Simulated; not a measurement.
NiO$_{2}$

```xyz
3
Lattice="2.4377 -1.4070 0.0000 2.4377 1.4070 0.0000 -1.6073 0.0000 4.5253" Properties=species:S:1:pos:R:3 pbc="T T T"
Ni    0.0000    0.0000    0.0000
O     3.2268    0.0000    1.0453
O     0.0413    0.0000    3.4800
```

Atom numbers follow the list: Ni1, O2, O3.

The geometry is COD entry 1522025, unchecked; take it as a test cell.

Semilocal functionals without U often leave such compounds metallic or with too small a gap, and the real magnetic order may differ.

All numbers are computed: DFT, PBE, all-electron LAPW, scalar-relativistic; DFT, PBE, PAW with the program's default frozen-core files, scalar-relativistic.

For LAPW: a Γ-centred 14×14×7 k mesh, Fermi–Dirac smearing of 0.08 eV, basis error target 1 meV/atom, spin-polarised from start moments Ni1 1.5 μB (the moments died away, and the run ended non-magnetic). PAW takes a cutoff of 420 eV at this cell. The runs share mesh, smearing and spin set-up. Values come from LAPW unless marked.

| Quantity | Value |
| --- | --- |
| Pressure at this cell | -10.03 GPa |
| Band gap | 0.81 eV |
| Stress xx, yy, zz (compression positive) | -8.28, -6.94, -14.88 GPa |
| Largest force | 0.03442 Ha/bohr on O2 |
| Smallest direct gap on the path | 1.28 eV |
| Löwdin charges (with 0.12 e of the cell spilling out of the atomic basis, so their sizes and signs hang on that basis) | Ni1 1.33, O2 -0.60 e |
| Bader charges (from the PAW run) | Ni1 +1.39, O2 -0.69 e |
| Volume per atom | 10.35 Å³ |

Cost: of two timed runs behind this (inputs of 3 atoms), the shorter took 1.9 min of wall time and the longer 5.8 min, on one thread (processor not recorded). The program was a development build.
